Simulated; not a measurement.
# Ta2O5: the band gap up the ladder of functionals

One table from this session's results is given with a row withheld; the runs are named, their logs left out.

Code: an electronic-structure code. PAW datasets, plane waves. The values are computed, spin-unpolarised, and not measurements.

## Starting point

The cell was relaxed beforehand with r2SCAN.

The symmetry is Cmmm (No. 65, orthorhombic); a = 3.838 Å, b = 13.034 Å, c = 3.858 Å in the conventional setting, 13.78 Å³ an atom. Around Ta lie 6 O at 1.90–2.21 Å; around O lie 2 Ta at 1.93 Å; around O lie 3 Ta at 1.99–2.21 Å; around O lie 2 Ta at 1.90 Å.

The structure in full:

```
CELL_PARAMETERS angstrom
3.83784 0.00000 -0.02990
0.00000 3.85785 0.00000
-1.86810 0.00000 6.53166
ATOMIC_POSITIONS crystal
Ta 0.64572 0.00000 0.79143
Ta 0.35428 0.00000 0.20857
O 0.64949 0.50000 0.79895
O 0.35051 0.50000 0.20105
O 0.18511 0.00000 0.87021
O 0.81489 0.00000 0.12979
O 0.50000 0.00000 0.50000
```

Set-up of the first run:

Contents of input.yaml:

```yaml
crystal:
  lattice:
    - [3.8378397851, 0.0, -0.0298977235]
    - [0.0, 3.8578531212, 0.0]
    - [-1.8681013016, 0.0, 6.5316575982]
  atoms:
    - { symbol: Ta, position: [0.6457168518, 0.0, 0.791434272] }
    - { symbol: Ta, position: [0.3542831482, 0.0, 0.208565728] }
    - { symbol: O, position: [0.6494921831, 0.5, 0.7989546499] }
    - { symbol: O, position: [0.3505078169, 0.5, 0.2010453501] }
    - { symbol: O, position: [0.1851070166, 0.0, 0.8702077364] }
    - { symbol: O, position: [0.8148929834, 0.0, 0.1297922636] }
    - { symbol: O, position: [0.5, 0.0, 0.5] }
kpoints:
  mp_grid: { grid: [8, 6, 8] }
  band_path:
    path:
      - [[0.0, 0.0, 0.0], [-6.761472147093e-17, -1.070508265313e-18, 0.4999999999842], [0.4566462150381, -1.252975484179e-18, 0.2716830572078]]
      - [[0.5433537849619, -2.171139292014e-19, -0.2716695571825], [0.0, 0.0, 0.0], [1.989334778707e-35, -0.5, 1.69638510306e-34], [0.5433537849619, -0.5, -0.2716695571825]]
      - [[0.4566462150381, -0.5, 0.2716830572078], [-6.761472147093e-17, -0.5, 0.4999999999842], [-6.761472147093e-17, -1.070508265313e-18, 0.4999999999842]]
      - [[0.0, 0.0, 0.0], [0.5, -7.3504470669e-19, 6.750012678984e-06], [0.5, -0.5, 6.750012678984e-06], [1.989334778707e-35, -0.5, 1.69638510306e-34], [-6.761472147093e-17, -0.5, 0.4999999999842]]
    npoints: 10
hamiltonian:
  xc: pbe
scf:
  occupations: { method: fermi_dirac, width: 0.02 }
  n_extra_bands: 5
output:
  forces: true
  stress: true
  eigenvalues: true
```

The run is started by

```
> dft run input.yaml --threads 4 --pin off --max-ram 6451MiB --backend cpu --events-out ev --progress --plain --runs-dir out
```

Among the steps run: Band structure with PBE; r2SCAN at the same geometry; HSE06; Single point with PBE+SOC; PBE0.

One table of the session follows, with a row left open; its other results are not shown here.

```
  level  gap (eV)
    PBE      2.27
 r2SCAN      2.69
  HSE06         ?
PBE+SOC      2.24
   PBE0      4.41
```

Estimate the missing values for HSE06.

**Answer.** gap (eV): 3.65. In the column «gap (eV)» it lies between r2SCAN (2.69) and PBE0 (4.41).

Meshes: PBE 8×6×8, r2SCAN 8×6×8, HSE06 4×4×4, PBE+SOC 8×6×8, PBE0 4×4×4

What this shows: The gap runs from 2.24 eV (PBE+SOC) to 4.41 eV (PBE0). Against HSE06, PBE is short by 1.38 eV, at 62 % of it, and r2SCAN 74 %. PBE0 lies 0.76 eV above HSE06, which differs from it by screening the long-range exchange.

Limits of these values: Warnings in the runs' records: stress scf threshold loose, stress exchange threshold loose.

Timing: 5 timed runs behind this (inputs of 7 atoms) needed 9.9 to 90 s of wall time each (median 83 s), on 4 threads of Arm Neoverse V1. Among them: PBE band structure, 9.9 s; r2SCAN single point, 25 s; PBE0 single point, 88 s; HSE06 single point, 90 s. Each time covers all that its run computed. The hosts were shared with other jobs. The program was a development build.
